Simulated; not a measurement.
Runs of the program on LaC2. Symmetry: I4/mmm, No. 139, tetragonal system. Conventional cell: a = 3.934 Å, b = 3.934 Å, c = 6.572 Å, α = 90.00°, β = 90.00°, γ = 90.00°. La (site symmetry 4/mmm) is surrounded by 10 C at 2.65 to 2.85 Å. C (site symmetry 4mm) is surrounded by 1 C at 1.27 Å.

```tsv
task	level	cell	k mesh	gap on the mesh (eV)	pressure (GPa)	relaxed volume (Å³/atom)
relaxation of cell and atoms	BLYP+D4	relaxed	10 × 10 × 10	none	0.0	17.11
relaxation of cell and atoms	revPBE+D3(BJ)	relaxed	10 × 10 × 10	-	0.0	16.64
phonons	LDA	as given	7 × 7 × 7	none	-	-
relaxation of cell and atoms	revPBE+D4	relaxed	10 × 10 × 10	-	0.0	(a)
relaxation of cell and atoms	BLYP+D3(BJ)	relaxed	10 × 10 × 10	-	0.0	16.96
```

Alike in all rows: potentials or basis built-in PAW; no spin polarisation; cutoff (eV) 420; smearing fermi-dirac 0.05 eV.

Fill in the values left out.

(a) 16.67.

Caveats: the PAW data sets come from PBE, with cores solved anew for the run's functional, which leaves a small shift of forces and pressure; the plane-wave basis is chosen anew once the cell has moved, so the energies of steps on either side of that aren't comparable (some runs); pairwise dispersion overbinds metals, which lowers pressure and volume (some runs).

A k mesh can miss the band edges, and the runs leave out spin-orbit coupling on La.

A gap of «none» marks a metal or a gap under the smearing width.

Runs at the PBE level aren't shown here.

Wall times: BLYP+D3(BJ) cell relaxation (3 atoms), 9.2 s; LDA phonon run, 10 s; revPBE+D3(BJ) cell relaxation (3 atoms), 12 s; BLYP+D4 cell relaxation (3 atoms), 14 s; revPBE+D4 cell relaxation (3 atoms), 16 s. They ran on 2 threads of Intel Xeon Platinum 8375C (Ice Lake). The times give a sense of scale, and aren't a controlled comparison. The hosts were shared, and the program was a development build.
